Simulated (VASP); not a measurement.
# AlAs (P6_3/mmc) in VASP: reference runs

Aim: a first look at AlAs with PBE, on the cell as given and on a disturbed one.

Program: VASP 6.6.1. These are calculated values, not measurements. Logs are shortened: lines on timing, memory, paths and dates and some standing lists are left out, and cuts for length are marked.

## 1. Starting point

It takes space group P6_3/mmc (No. 194, hexagonal). Conventional cell: a = 3.785 Å, b = 3.785 Å, c = 5.996 Å, α = 90.00°, β = 90.00°, γ = 120.00°. Around As (site symmetry -6m2) lie 6 Al at 2.65 Å. Al (site symmetry -3m) has 6 As at 2.65 Å and 2 Al at 3.00 Å as nearest neighbours.

Measurements of this composition are mostly on another form, of space group No. 216.

## 2. Single point, PBE

INCAR

```
PREC = Accurate ; ENCUT = 520
EDIFF = 1E-7 ; ISMEAR = -1
SIGMA = 0.05 ; LREAL = F
LASPH = T ; NELM = 100
ALGO = Normal ; ISIF = 2
LWAVE = F ; LCHARG = F
GGA = PE ; NBANDS = 16
```

KPOINTS

```
regular mesh
0
Gamma
  8 8 5
```

POSCAR

```
AlAs
1.0
    3.7849014445      0.0000000000      0.0000000000
   -1.8924507223      3.2778208018      0.0000000000
    0.0000000000      0.0000000000      5.9955010000
As Al
2 2
Direct
    0.3333333333      0.6666666667      0.2500000000
    0.6666666667      0.3333333333      0.7500000000
    0.0000000000      0.0000000000      0.0000000000
    0.0000000000      0.0000000000      0.5000000000
```

Potentials or basis: VASP PAW PBE potentials, release 64 (As, Al).

On the command line:

```sh
> cat potpaw_PBE.64/As/POTCAR potpaw_PBE.64/Al/POTCAR > POTCAR
> mpirun -np 1 vasp_std > vasp.out
```

OUTCAR:

```text
PREC = Accurate
   ENCUT = 520
   EDIFF = 1E-7
   ISMEAR = -1
   LREAL = F
   LASPH = T
   NELM = 100
   ISIF = 2
   GGA = PE

 ion  position               nearest neighbor table
   1  0.333  0.667  0.250-   3 2.65   4 2.65   3 2.65   4 2.65   3 2.65   4 2.65
   2  0.667  0.333  0.750-   3 2.65   4 2.65   3 2.65   4 2.65   3 2.65   4 2.65
   3  0.000  0.000  0.000-   1 2.65   2 2.65   2 2.65   1 2.65   2 2.65   1 2.65   4 3.00   4 3.00

   4  0.000  0.000  0.500-   1 2.65   2 2.65   2 2.65   1 2.65   2 2.65   1 2.65   3 3.00   3 3.00

  LATTYP: Found a hexagonal cell.
 ALAT       =     3.7849014445
 C/A-ratio  =     1.5840573626

  Lattice vectors:

 A1 = (   3.7849014445,   0.0000000000,   0.0000000000)
 A2 = (  -1.8924507223,   3.2778208018,   0.0000000000)
 A3 = (   0.0000000000,   0.0000000000,   5.9955010000)

Analysis of symmetry for initial positions (statically):
=====================================================================
 Subroutine PRICEL returns:
 Original cell was already a primitive cell.

 Routine SETGRP: Setting up the symmetry group for a
 hexagonal supercell.

 Subroutine GETGRP returns: Found 24 space group operations
 (whereof 12 operations were pure point group operations)
 out of a pool of 24 trial point group operations.

The static configuration has the point symmetry D_3d.
 The point group associated with its full space group is D_6h.

Analysis of symmetry for dynamics (positions and initial velocities):
=====================================================================
 Subroutine PRICEL returns:
 Original cell was already a primitive cell.

 Routine SETGRP: Setting up the symmetry group for a
 hexagonal supercell.

 Subroutine GETGRP returns: Found 24 space group operations
 (whereof 12 operations were pure point group operations)
 out of a pool of 24 trial point group operations.

The dynamic configuration has the point symmetry D_3d.
 The point group associated with its full space group is D_6h.

 Subroutine INISYM returns: Found 24 space group operations
 (whereof 12 operations are pure point group operations),
 and found     1 'primitive' translations

----------------------------------------------------------------------------------------

                                     Primitive cell

  volume of cell :      74.3816

  direct lattice vectors                    reciprocal lattice vectors
     3.784901444  0.000000000  0.000000000     0.264207672  0.152540371  0.000000000
    -1.892450722  3.277820802  0.000000000     0.000000000  0.305080741  0.000000000
     0.000000000  0.000000000  5.995501000     0.000000000  0.000000000  0.166791733

  length of vectors
     3.784901444  3.784901445  5.995501000     0.305080741  0.305080741  0.166791733

  position of ions in fractional coordinates (direct lattice)
     0.333333333  0.666666667  0.250000000
     0.666666667  0.333333333  0.750000000
     0.000000000  0.000000000  0.000000000
     0.000000000  0.000000000  0.500000000

  ion indices of the primitive-cell ions
   primitive index   ion index
                 1           1
                 2           2
                 3           3
                 4           4

----------------------------------------------------------------------------------------

 KPOINTS: regular mesh

Automatic generation of k-mesh.
 Grid dimensions read from file:
 generate k-points for:    8    8    5

 Generating k-lattice:

  Cartesian coordinates                     Fractional coordinates (reciprocal lattice)
     0.033025959  0.019067546  0.000000000     0.125000000  0.000000000  0.000000000
     0.000000000  0.038135093  0.000000000     0.000000000  0.125000000  0.000000000
     0.000000000  0.000000000  0.033358347     0.000000000  0.000000000  0.200000000

  Length of vectors
     0.038135093  0.038135093  0.033358347

  Shift w.r.t. Gamma in fractional coordinates (k-lattice)
     0.000000000  0.000000000  0.000000000

 Subroutine IBZKPT returns following result:
 ===========================================

 Found     30 irreducible k-points:

 Following reciprocal coordinates:
            Coordinates               Weight
  0.000000  0.000000  0.000000      1.000000
  0.125000  0.000000  0.000000      6.000000
  0.250000  0.000000  0.000000      6.000000
  0.375000  0.000000  0.000000      6.000000
  0.500000  0.000000  0.000000      3.000000
  0.125000  0.125000  0.000000      6.000000
[... 16 lines left out ...]
  0.250000  0.000000  0.400000     12.000000
  0.375000  0.000000  0.400000     12.000000
 [... further k-points ...]
   k-points           NKPTS =     30   k-points in BZ     NKDIM =     30   number of bands    NBANDS=     16
   number of dos      NEDOS =    301   number of ions     NIONS =      4
   total plane-waves  NPLWV =  37632
   dimension x,y,z NGX =    28 NGY =   28 NGZ =   48
   dimension x,y,z NGXF=    56 NGYF=   56 NGZF=   96
   ions per type =               2   2
   NGX,Y,Z   is equivalent  to a cutoff of  12.30, 12.30, 13.31 a.u.
   NGXF,Y,Z  is equivalent  to a cutoff of  24.60, 24.60, 26.62 a.u.
 SYSTEM =  unknown system
   PREC   = accura    normal or accurate (medium, high low for compatibility)
   ISTART =      0    job   : 0-new  1-cont  2-samecut
   ICHARG =      2    charge: 1-file 2-atom 10-const
   ISPIN  =      1    spin polarized calculation?
   LNONCOLLINEAR =      F non collinear calculations
   LSORBIT =      F    spin-orbit coupling
   LASPH  =      T    aspherical Exc in radial PAW
   ENCUT  =  520.0 eV  38.22 Ry    6.18 a.u.   7.04  7.04 11.15*2*pi/ulx,y,z
   NELM   =    100;   NELMIN=  2; NELMDL= -5     # of ELM steps
   EDIFF  = 0.1E-06   stopping-criterion for ELM
   LREAL  =      F    real-space projection
   EDIFFG = 0.1E-05   stopping-criterion for IOM
   NSW    =      0    number of steps for IOM
   IBRION =     -1    ionic relax: 0-MD 1-quasi-New 2-CG
   NFREE  =      0    steps in history (QN), initial steepest desc. (CG)
   ISIF   =      2    stress and relaxation
   ISYM   =      2    0-nonsym 1-usesym 2-fastsym
   POTIM  = 0.5000    time-step for ionic-motion
   TEBEG  =    0.0;   TEEND  =   0.0 temperature during run
   PSTRESS=    0.0 pullay stress
   NELECT =      16.0000    total number of electrons
   NUPDOWN=      -1.0000    fix difference up-down
   EMIN   =  10.00;   EMAX   =-10.00  energy-range for DOS
   EFERMI =   0.00;   METHOD = LEGACY
   ISMEAR =    -1;   SIGMA  =   0.05  broadening in eV -4-tet -1-fermi 0-gaus
   EFERMI_NEDOS =   21; number of points for ismear=-14 and -15
   IALGO  =     38    algorithm
   IMIX   =      4    mixing-type and parameters
     AMIX     =   0.40;   BMIX     =  1.00
     AMIX_MAG =   1.60;   BMIX_MAG =  1.00
  volume/ion in A,a.u.               =      18.60       125.49
  Fermi-wavevector in a.u.,A,eV,Ry     =   0.980904  1.853639 13.091148  0.962172
  Thomas-Fermi vector in A             =   2.111870
   LORBIT       =      0    0 simple, 1 ext, 2 COOP (PROOUT), +10 PAW based schemes
   GGA     = PE    functional components
[... 5 lines left out ...]
 non-spin polarized calculation
  energy-cutoff  :      520.00
  volume of cell :       74.38
 maximum number of plane-waves:      2018
   NGX = 15   NGY = 15   NGZ = 23

 number of electron      16.0000001 magnetization

 Free energy of the ion-electron system (eV)
  ---------------------------------------------------
  ext. energy  EPLUGINS =         0.00000000
  ---------------------------------------------------
  free energy    TOTEN  =       -17.79459399 eV

  energy without entropy =      -17.78664720  energy(sigma->0) =      -17.79062059

 E-fermi :   6.2737     XC(G=0): -10.1273

 val. band max:        6.2166650625   @ k =   0.1250   0.0000   0.2000
 cond. band min:       6.2907069843   @ k =   0.2500   0.0000   0.0000
 fundamental gap:      0.0740419217
 Fermi energy:         6.2737324254

 k-point     1 :       0.0000    0.0000    0.0000
  band No.  band energies     occupation
      1      -6.9007      2.00000
      2      -4.5628      2.00000
      3      -0.7765      2.00000
      4       5.7970      1.99986
      5       5.7970      1.99986
      6       5.9347      1.99773
[... 8 lines left out ...]
     15      11.6051      0.00000
     16      12.6164      0.00000

 k-point     2 :       0.1250    0.0000    0.0000
  band No.  band energies     occupation
      1      -6.7175      2.00000
      2      -4.4436      2.00000
      3      -0.5665      2.00000
      4       3.8521      2.00000
      5       4.9065      2.00000
      6       4.9905      2.00000
[... 8 lines left out ...]
     15      11.9499      0.00000
     16      12.5534      0.00000

 k-point     3 :       0.2500    0.0000    0.0000
  band No.  band energies     occupation
      1      -6.1843      2.00000
      2      -4.1493      2.00000
      3       0.0584      2.00000
      4       1.6669      2.00000
      5       3.2611      2.00000
      6       4.1960      2.00000
[... 8 lines left out ...]
     15      12.8457      0.00000
     16      13.0278      0.00000

 k-point     4 :       0.3750    0.0000    0.0000
  band No.  band energies     occupation
      1      -5.3766      2.00000
      2      -3.9546      2.00000
      3       0.1149      2.00000
      4       1.0774      2.00000
      5       1.8757      2.00000
      6       3.6747      2.00000
[... 8 lines left out ...]
     15      14.9115      0.00000
     16      15.2429      0.00000
[... 324 lines left out ...]
 k-point    22 :       0.1250    0.0000    0.4000
  band No.  band energies     occupation
      1      -6.1743      2.00000
      2      -5.5454      2.00000
      3       1.5260      2.00000
      4       3.1869      2.00000
      5       4.4959      2.00000
      6       4.9469      2.00000
[... 8 lines left out ...]
     15      12.7921      0.00000
     16      13.9160      0.00000

 k-point    23 :       0.2500    0.0000    0.4000
  band No.  band energies     occupation
      1      -5.6736      2.00000
      2      -5.0955      2.00000
      3       1.2677      2.00000
      4       1.9205      2.00000
      5       3.1894      2.00000
      6       4.5100      2.00000
[... 8 lines left out ...]
     15      12.8736      0.00000
     16      13.6471      0.00000

 k-point    24 :       0.3750    0.0000    0.4000
  band No.  band energies     occupation
      1      -4.9572      2.00000
      2      -4.5233      2.00000
      3       0.0105      2.00000
      4       0.4746      2.00000
      5       3.3736      2.00000
      6       4.2242      2.00000
[... 8 lines left out ...]
     15      13.4601      0.00000
     16      14.5703      0.00000

 [... further k-points ...]

------------------------ aborting loop because EDIFF is reached ----------------------------------------

  FORCE on cell =-STRESS in cart. coord.  units (eV):
  Direction    XX          YY          ZZ          XY          YZ          ZX
  --------------------------------------------------------------------------------------
  -------------------------------------------------------------------------------------
  Total       -0.0619727     -0.0619727      0.1382255      0.0000000      0.0000000      0.0000000
  in kB       -1.3348901     -1.3348901      2.9773752      0.0000000      0.0000000      0.0000000
  external PRESSURE =       0.1025316 kB  Pullay stress =       0.0000000 kB

 VOLUME and BASIS-vectors are now :
 -----------------------------------------------------------------------------
  energy-cutoff  :      520.00
  volume of cell :       74.38
      direct lattice vectors                 reciprocal lattice vectors
     3.784901444  0.000000000  0.000000000     0.264207672  0.152540371  0.000000000
    -1.892450722  3.277820802  0.000000000     0.000000000  0.305080741  0.000000000
     0.000000000  0.000000000  5.995501000     0.000000000  0.000000000  0.166791733

 POSITION                                       TOTAL-FORCE (eV/Angst)
 -----------------------------------------------------------------------------------
     -0.00000      2.18521      1.49888        -0.000000      0.000000      0.000000
      1.89245      1.09261      4.49663         0.000000     -0.000000      0.000000
      0.00000      0.00000      0.00000         0.000000     -0.000000      0.000000
      0.00000      0.00000      2.99775         0.000000     -0.000000      0.000000
 -----------------------------------------------------------------------------------
    total drift:                               -0.000000      0.000000      0.000000

  FREE ENERGIE OF THE ION-ELECTRON SYSTEM (eV)
  ---------------------------------------------------
  free  energy   TOTEN  =       -17.7945939852 eV

  energy  without entropy=      -17.7866471986  energy(sigma->0) =      -17.79062059
```

Wall time 27 s (1 thread of Intel Xeon Platinum 8259CL at 2.50GHz (Skylake/Cascade Lake), shared host); peak memory 0.19 GiB.

Results:

```
Free energy            : -17.7946 eV
Pressure               : 0.0 GPa
Band gap on the k mesh : none (metal or under the smearing width)
```

Stress tensor (GPa, compression positive):
```
-0.13  0.00  0.00
 0.00 -0.13  0.00
 0.00  0.00  0.30
```

## 3. Single point, PBE (atoms moved at random, drawn with an rms of 0.05 Å)

INCAR

```
SYSTEM = AlAs
ALGO = Normal
EDIFF = 1E-7
ENCUT = 520
GGA = PE
ISIF = 2
ISMEAR = -1
LASPH = .True.
LCHARG = .False.
LREAL = .False.
LWAVE = .False.
NBANDS = 16
NELM = 100
PREC = Accurate
SIGMA = 0.05
```

KPOINTS

```
k-points
0
Gamma
  8 8 5
  0 0 0
```

POSCAR

```
AlAs
1.0
    3.7849014445      0.0000000000      0.0000000000
   -1.8924507223      3.2778208018      0.0000000000
    0.0000000000      0.0000000000      5.9955010000
As Al
2 2
Direct
    0.3457530000      0.6826230000      0.2603690000
    0.6677240000      0.3356110000      0.7488630000
    0.0158680000      0.0013060000     -0.0082940000
    0.0164620000      0.0104410000      0.5012970000
```

Potentials or basis: VASP PAW PBE potentials, release 64 (As, Al).

On the command line:

```sh
> cat potpaw_PBE.64/As/POTCAR potpaw_PBE.64/Al/POTCAR > POTCAR
> mpirun -np 1 vasp_std > vasp.out
```

Run time: 2.3 min. Hardware: 1 thread of Intel Xeon Platinum 8259CL at 2.50GHz (Skylake/Cascade Lake), shared host; peak memory 0.31 GiB.

It converged, with:

```
Free energy            : -17.7572 eV
Pressure               : 0.3 GPa
Largest force          : 0.502 eV/Å
Band gap on the k mesh : none (metal or under the smearing width)
```

Forces on the atoms (eV/Å):
```
As   0.111 -0.156 -0.362
As   0.270  0.112  0.207
Al  -0.197  0.036  0.461
Al  -0.184  0.008 -0.306
```

Stress tensor (GPa, compression positive):
```
 0.28  0.16 -0.14
 0.16 -0.12  0.10
-0.14  0.10  0.73
```

Levels at points of the mesh, in eV from the Fermi level:
```
           k point  band 5  band 6  band 7  band 8  band 9  band 10  band 11  band 12
(0.00, 0.00, 0.00)   -0.51   -0.35   -0.17    0.64    0.99     2.18     4.87     5.13
(0.50, 0.00, 0.00)   -4.11   -3.40   -2.78   -0.36    1.18     1.63     2.72     3.16
(0.00, 0.50, 0.00)   -4.00   -3.56   -2.82   -0.40    1.09     1.81     2.68     3.14
(0.50, 0.50, 0.00)   -4.09   -3.44   -2.81   -0.38    1.13     1.70     2.72     3.14
```
